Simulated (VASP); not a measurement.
Input of a VASP 6.6.1 run:

INCAR

```
SYSTEM = MoSe2
ALGO = Normal
EDIFF = 1E-6
ENCUT = 520
GGA = PS
ISIF = 2
ISMEAR = 0
LASPH = .TRUE.
LCHARG = .FALSE.
LREAL = .FALSE.
LWAVE = .FALSE.
NELM = 100
PREC = Accurate
SIGMA = 0.02
```

KPOINTS

```
k-points
0
G
  12 12 1
  0 0 0
```

The input POSCAR:

```
MoSe2
1.0
    3.2708300000      0.0000000000      0.0000000000
   -1.6354100000      2.8326200000      0.0000000000
    0.0000000000      0.0000000000     34.9136300000
Mo Se
4 8
Direct
    0.6666700000      0.3333300000      0.9056000000
    0.6666700000      0.3333300000      0.2820400000
    0.3333300000      0.6666700000      0.7179600000
    0.3333300000      0.6666700000      0.0944000000
    0.3333300000      0.6666700000      0.9533300000
    0.3333300000      0.6666700000      0.3297000000
    0.6666700000      0.3333300000      0.7657000000
    0.6666700000      0.3333300000      0.1421300000
    0.3333300000      0.6666700000      0.8578700000
    0.3333300000      0.6666700000      0.2343000000
    0.6666700000      0.3333300000      0.6703000000
    0.6666700000      0.3333300000      0.0466700000
```

Potentials or basis: VASP PAW PBE potentials, release 64 (Mo_sv, Se).

Command:

```sh
$ cat potpaw_PBE.64/Mo_sv/POTCAR potpaw_PBE.64/Se/POTCAR > POTCAR
$ mpirun -np 1 vasp_std > vasp.out
```

Question: Predict the largest force.

Answer: 0.007 eV/Å.

Question: Estimate the band gap on the k mesh.

Answer: 1.03 eV, indirect (least direct gap 1.51 eV).

Forces in eV/Å, atoms in the order of the input:
```
Mo  -0.001  0.000  0.004
Mo  -0.001  0.000  0.001
Mo   0.001  0.000 -0.001
Mo   0.001  0.000 -0.004
Se   0.000  0.000  0.007
Se   0.000  0.000  0.005
Se   0.000  0.000  0.002
Se   0.000  0.000  0.001
Se   0.000  0.000 -0.001
Se   0.000  0.000 -0.002
Se   0.000  0.000 -0.005
Se   0.000  0.000 -0.007
```

Caveat: the PAW data sets were made with another functional, which shifts forces and pressure a little.

The PBEsol single point behind this (12 atoms in its input) took 12 min (wall time) on one MPI rank of Intel Xeon 6975P-C (Granite Rapids). The host was shared with other jobs.
